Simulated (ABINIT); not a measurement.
Li2Se, 3 atoms in the cell. The structure is cubic, space group Fm-3m (No. 225). The conventional cell has a = 6.005 Å, b = 6.005 Å, c = 6.005 Å, α = 90.00°, β = 90.00°, γ = 90.00°. Around Se (site symmetry m-3m) lie 8 Li at 2.60 Å. Around Li (site symmetry -43m) lie 4 Se at 2.60 Å. 

* Program: ABINIT 10.8.3 (patched build)
* Task: single point
* Functional: LDA
* Potentials or basis: PseudoDojo NC SR LDA v0.4.1 standard
* Cutoff: 1088 eV
* k mesh: 6 × 6 × 6
* Occupations: fermi-dirac, width 0.05 eV
* Spin: no spin polarisation

Potentials or basis: PseudoDojo NC SR LDA v0.4.1 standard.

Launch:

```sh
$ abinit run.abi > log 2>&1
```

Hardware: 1 thread of Arm Neoverse V2, on a shared host.

Problem. How long does it take, and how much memory?

Solution. Wall time 29 s on 1 thread of Arm Neoverse V2, with other jobs on the host, peak memory 0.09 GiB. Counts: scf iterations 10, mpi ranks 1, k points 16, bands 15, plane waves 4429.
